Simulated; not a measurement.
# Could TiRh exist in this structure?

Plane-wave DFT with scalar-relativistic PAW potentials. The crystal relaxes under PBE to P4/mmm with a = 2.966 Å, c = 3.407 Å, 14.98 Å³/atom. No spin polarisation.

Space group P4/mmm (No. 123). a = 2.966 Å, b = 2.966 Å, c = 3.407 Å, α = 90.00°, β = 90.00°, γ = 90.00°
| atom | site | symmetry | x | y | z |
| --- | --- | --- | --- | --- | --- |
| Ti | 1d | 4/mmm | 0.5000 | 0.5000 | 0.5000 |
| Rh | 1a | 4/mmm | 0.0000 | 0.0000 | 0.0000 |

Problem. Test it against the elements, against displacements at the zone centre and against strain.

Solution.
- Energy over the elements: -0.739 eV/atom (PBE, standard states in the same functional, gases uncorrected)
- Optical modes at Γ: all 3 real, 188 to 203 cm⁻¹ (LDA, no gap at this level, so no LO-TO term)
- Least eigenvalue of the elastic tensor: 52 GPa (LDA, smearing 0.15 eV on a cell relaxed with it; where the run has no gap this value hangs on mesh and smearing)

It passes all three tests. So it is a local minimum against everything tried and bound against the elements. Modes at other wave vectors, other structures and decomposition into other compounds weren't tested here. The modes and the tensor belong to cells relaxed at their own level (14.08 Å³/atom for the tensor), not to the cell shown; modes and shear constants soften as a cell grows, so the larger cell shown may fail a test that the smaller one passes.

Timing: 7 timed runs behind this needed 2.6 s to 3.4 min of wall time each (median 6.3 s), on 1 to 4 threads of Arm Neoverse V1 or Arm Neoverse V2 (where recorded). For example: PBE cell relaxation (2 atoms), 34 s on one thread; LDA phonon run, 99 s on one thread; LDA elastic-constant run (2 atoms), 3.4 min on one thread. Each time covers all that its run computed. Some hosts were shared, so the times are rough. The program was a development build.
